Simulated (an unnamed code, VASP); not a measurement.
# ZrO2: VASP beside the unnamed code

```
Zr O
1.0
     5.26000    0.00000    0.00000
     0.00000    5.06800    0.00000
     0.00000    0.00000    5.07700
Zr O
4 8
Direct
  0.53000 0.73300 0.25000
  0.47000 0.26700 0.75000
  0.03000 0.26700 0.25000
  0.97000 0.73300 0.75000
  0.72900 0.46300 0.50000
  0.27100 0.53700 0.00000
  0.22900 0.53700 0.50000
  0.77100 0.46300 0.00000
  0.86100 0.93200 0.39400
  0.13900 0.06800 0.89400
  0.36100 0.06800 0.39400
  0.63900 0.93200 0.89400
```

Measurements of this composition are mostly on another form, of space group No. 14.

Alike in both runs: task band structure; functional PBE; k mesh 4 × 4 × 4; occupations fermi-dirac, width 0.05 eV; no spin polarisation.

|  | VASP | unnamed code |
| --- | --- | --- |
| version | VASP 6.6.1 | unnamed code |
| potentials or method | VASP PAW PBE potentials, release 64 (Zr_sv, O) | unnamed-code PAW |
| plane-wave cutoff (eV) | 520 | 420 |
| valence electrons in the cell | 96 | 96 |

|  | VASP | unnamed code | unnamed code less VASP |
| --- | --- | --- | --- |
| gap on the k mesh at the Fermi level (eV) | 3.87 | 3.88 | +0.008 |
| least direct gap on the mesh (eV) | 4.00 | 4.01 | +0.007 |
| gap along the band path (eV) | 3.87 | 3.88 | +0.008 |
| pressure (GPa) | 6.5 | 6.2 | -0.35 |
| largest component of the traceless stress (GPa) | 0.76 | 0.80 | +0.040 |
| rms of the force components (eV/Å) | 0.119 | 0.120 | +0.0009 |

Atom by atom the forces differ by 0.006 eV/Å (rms over components). With one functional, cell and mesh, what is left measures potentials, basis and numerics.

Caveats: the pressure holds a Pulay correction of +0.7 GPa for the finite cutoff (unnamed code). A hybrid or GW would open this gap; PBE tends to underestimate it.

Cost of the runs:

- unnamed code: 54 s of wall time on 4 threads of an Arm Neoverse V1, started by `dft run input.yaml --threads 4 --pin off --max-ram 11264MiB --backend cpu --events-out ev --progress --plain --runs-dir out`.

Each time is that of a single run on a host shared with other jobs, which can slow it. A time includes anything else that the run computed. The unnamed code was a development build.
